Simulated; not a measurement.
## PdF₂ at several levels of theory

One geometry, relaxed with PBE, and single points on it; plane waves with PAW potentials, scalar-relativistic unless the row names spin-orbit coupling. No spin polarisation. Meshes are on the primitive cell of 6 atoms. Gaps are the least over mesh and band path; pressure is positive in compression. Smearing is Gaussian, 0.10 eV.

```xyz
6
Lattice="4.9144 0.0000 0.0000 0.0000 4.9144 0.0000 0.0000 0.0000 3.5158" Properties=species:S:1:pos:R:3 pbc="T T T"
Pd    0.0000    0.0000    0.0000
Pd    2.4572    2.4572    1.7579
F     1.4849    1.4849    0.0000
F     0.9723    3.9421    1.7579
F     3.4296    3.4296    0.0000
F     3.9421    0.9723    1.7579
```

```
level cutoff (eV) k mesh gap (eV) pressure (GPa) rough cost with bands (core-min)
  PBE          420  8×8×10         0             0.0                               1.4
```

Problem. What do r2SCAN, PBE with spin-orbit coupling, PBEsol give on the same cell?

Solution.
```json
{"level": "r2SCAN", "cutoff (eV)": "500", "k mesh": "8×8×10", "gap (eV)": "0", "pressure (GPa)": "-4.5", "rough cost with bands (core-min)": "2.4"}
{"level": "PBE with spin-orbit coupling", "cutoff (eV)": "420", "k mesh": "8×8×10", "gap (eV)": "0", "pressure (GPa)": "0.2", "rough cost with bands (core-min)": "4"}
{"level": "PBEsol", "cutoff (eV)": "420", "k mesh": "8×8×10", "gap (eV)": "0", "pressure (GPa)": "-5.4", "rough cost with bands (core-min)": "1.4"}
```

Spin polarisation was left out, and a magnetic state may lie lower.